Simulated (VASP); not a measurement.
Runs of VASP 6.6.1 on TlCl. Symmetry: Fm-3m, No. 225, cubic system. The conventional cell has a = 6.439 Å, b = 6.439 Å, c = 6.439 Å, α = 90.00°, β = 90.00°, γ = 90.00°. Tl (site symmetry m-3m) is surrounded by 6 Cl at 3.22 Å. Cl (site symmetry m-3m) has 6 Tl at 3.22 Å as nearest neighbours. The cell comes from a database or a generator and needn't be the stable form of this composition.

```tsv
level	potentials or basis	gap on the mesh (eV)	pressure (GPa)
LDA	VASP PAW LDA potentials, release 64 (Tl_d, Cl)	-	-2.6
PW91	VASP PAW PBE potentials, release 64 (Tl_d, Cl)	(c)	0.6
PBEsol	VASP PAW PBE potentials, release 64 (Tl_d, Cl)	-	(a)
r2SCAN	VASP PAW PBE potentials, release 64 (Tl_d, Cl)	3.03	-0.1
BLYP	VASP PAW PBE potentials, release 64 (Tl_d, Cl)	(b)	2.3
```

Alike in all rows: task band structure; no spin polarisation; cell as given; k mesh 7 × 7 × 7; cutoff (eV) 520; smearing fermi-dirac 0.05 eV.

Fill in the values left out.

(a) -1.1; (b) 2.76; (c) 2.70.

Caveats: the PAW data sets were made with another functional, which shifts forces and pressure a little (some runs); spin-orbit coupling is left out, which as a rule narrows the gap of such compounds by several tenths of an eV (some runs); the mesh misses the band edges, which the band path finds closer together (some runs); spin-orbit coupling is left out, which moves the levels of the heavy elements (some runs).

A k mesh can miss the band edges, and the runs leave out spin-orbit coupling on Tl.

Runs at the PBE level aren't shown here.

Wall time of the runs with 2 atoms in the input: LDA band structure, 50 s; PW91 band structure, 52 s; PBEsol band structure, 53 s; BLYP band structure, 58 s; r2SCAN band structure, 3.6 min. They ran on one MPI rank of Intel Xeon 6975P-C (Granite Rapids). Launch command: `mpirun -np 1 vasp_std > vasp.out`. Each time covers all that its run computed. The hosts were shared, so the times are rough.
